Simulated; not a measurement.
EuZn2P2:

```
Eu Zn P
1.0
     4.06419    0.00000    0.00000
    -2.03209    3.51969    0.00000
     0.00000    0.00000    6.91073
Eu Zn P
1 2 2
Direct
  0.00000 0.00000 0.00000
  0.33333 0.66667 0.63406
  0.66667 0.33333 0.36594
  0.33333 0.66667 0.27023
  0.66667 0.33333 0.72977
```

The cell is a database's computed one.

Base run:

- Program: an electronic-structure code
- Functional: PBEsol
- Potentials or basis: built-in PAW
- Cutoff: 420 eV (not typed: the program's choice for these potentials)
- k mesh: 8 × 8 × 4
- Occupations: fermi-dirac, width 0.05 eV
- Spin: collinear spin, ferromagnetic start
- Starting moments: [7.0, 0.0, 0.0, 0.0, 0.0] μB
- Hubbard terms: Eu f U = 3 eV

Its results: band gap on the k mesh none (metal or under the smearing width); pressure -2.2 GPa; net moment 7.00 μB per cell; site moments Eu +6.81; Zn -0.00; P -0.03 μB; largest force 0.064 eV/Å.

Problem. The run is repeated on the same cell with these changes: hubbard terms from Eu f U = 3 eV to Eu f U = 6 eV. What comes out?

Solution. Band gap on the k mesh 0.14 eV, indirect (least direct gap 0.53 eV); pressure -1.6 GPa; net moment 7.00 μB per cell; site moments Eu +6.85; Zn -0.00; P -0.03 μB; largest force 0.041 eV/Å.

Caveats: the magnetic or orbital state may not be the lowest; spin-orbit coupling is left out, which moves the levels of the heavy elements; a cell with one magnetic atom can't hold antiferromagnetic order, which such compounds often take; the PAW data sets come from PBE, with cores solved anew for the run's functional, which leaves a small shift of forces and pressure.

Cost: of two timed runs behind this (PBEsol+U band structure; inputs of 5 atoms), the shorter needed 36 s of wall time and the longer 38 s, on 2 threads of Arm Neoverse V2. Launch command: `dft run input.yaml --threads 2 --pin off --max-ram 5632MiB --backend cpu --events-out ev --progress --plain --runs-dir out`. The hosts were shared, and the program was a development build.
